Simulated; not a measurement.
The system is LuSb.

```
CELL_PARAMETERS angstrom
0.00000 3.03933 3.03933
3.03933 0.00000 3.03933
3.03933 3.03933 0.00000
ATOMIC_POSITIONS crystal
Lu 0.00000 0.00000 0.00000
Sb 0.50000 0.50000 0.50000
```

The cell is a database's computed one.

Base run:

* Program: an electronic-structure code
* Functional: BLYP
* Potentials or basis: all-electron LAPW, scalar-relativistic
* Cutoff: 221 eV
* Density cutoff: 883 eV
* Basis error allowed: 0.001 eV/atom
* k mesh: 8 × 8 × 8
* Occupations: fermi-dirac, width 0.05 eV
* Spin: no spin polarisation

Its results: pressure 3.7 GPa.

Q: The run is repeated on the same cell with these changes: functional from BLYP to LDA. What comes out?

A: Pressure -4.6 GPa.

LDA binds more tightly than BLYP, so the same cell stands under less pressure.

Not every run made on this cell is shown here.

Timing: of two timed runs behind this (inputs of 2 atoms), the shorter needed 13 s of wall time and the longer 14 s, on one thread of Arm Neoverse V2 or Intel Xeon 6975P-C (Granite Rapids). The hosts were shared, so the times are rough. The program was a development build.
